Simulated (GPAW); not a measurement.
Runs of GPAW 26.7.0 on BaTiO3. Symmetry: P4mm, No. 99, tetragonal system. Conventional cell: a = 4.000 Å, b = 4.000 Å, c = 4.018 Å, α = 90.00°, β = 90.00°, γ = 90.00°. Around Ba (site symmetry 4mm) lie 12 O at 2.79 to 2.88 Å. Ti (site symmetry 4mm) is surrounded by 6 O at 1.89 to 2.13 Å. O (site symmetry 2mm) is surrounded by 2 Ti at 2.00 Å. O (site symmetry 4mm) has 2 Ti at 1.89 to 2.13 Å as nearest neighbours. 

```tsv
task	level	potentials or basis	spin	cell	k mesh	eigensolver	band path	band points	spin axis theta (degrees)	spin axis phi (degrees)	gap on the mesh (eV)	pressure (GPa)	largest force (eV/Å)
band structure	BLYP	PAW data sets generated in the run's folder for this functional, pw	SOC, no magnetisation	as given	4 × 4 × 4	davidson	GXMGZRAZ,XR,MA	80	90	0	1.83	9.2	0.28
relaxation of cell and atoms	SCAN	GPAW PAW data sets (gpaw-data 1.2.1), pw	off	relaxed	4 × 4 × 4	-	-	-	-	-	(b)	0.0	0.02
band structure	LDA	the program's PAW data sets (release 1.2.1) made for this functional, pw	off	as given	5 × 5 × 5	-	GXMGZRAZ,XR,MA	60	-	-	1.88	-7.2	0.39
band structure	PBEsol	PAW data sets generated in the run's folder for this functional, pw	SOC, no magnetisation	as given	7 × 7 × 7	-	GXMGZRAZ,XR,MA	80	0	0	1.86	-2.4	0.28
band structure	PBEsol	PAW data sets generated in the run's folder for this functional, pw	off	as given	7 × 7 × 7	-	GXMGZRAZ,XR,MA	80	-	-	1.86	-2.4	0.28
band structure	LDA	the program's PAW data sets (release 1.2.1) made for this functional, pw	SOC, no magnetisation	as given	4 × 4 × 4	-	GXMGZRAZ,XR,MA	60	54.7	45	1.71	-7.2	(a)
```

Alike in all rows: cutoff (eV) 800; smearing fermi-dirac 0.05 eV.

Task: Estimate the missing entries.

Result: (a) 0.42; (b) 2.24.

Caveats: spin-orbit coupling was added after a scalar SCF, so levels and gaps hold it while energy, forces, pressure and moments don't (some runs); this program's spin-orbit splittings come out too wide for heavy elements (some runs); spin-orbit coupling is left out, which moves the levels of the heavy elements (some runs); the mesh misses the band edges, which the band path finds closer together (some runs); the real-space grid changes only in steps as the cell moves (some runs); the PAW data sets were made with another functional, which shifts forces and pressure a little (some runs).

A k mesh can miss the band edges, and rows without SOC leave out spin-orbit coupling on Ba.

Runs at the PBE level aren't shown here.

Wall times with 5 atoms in the input: BLYP band structure, 87 s; LDA band structure (2 runs), 77 s to 2.3 min each; PBEsol band structure (2 runs), 3.6 min each; SCAN cell relaxation, 37 min. They ran on one thread of various Arm Neoverse and Intel Xeon processors. Each time covers all that its run computed. The hosts were shared with other jobs, which can slow a run.
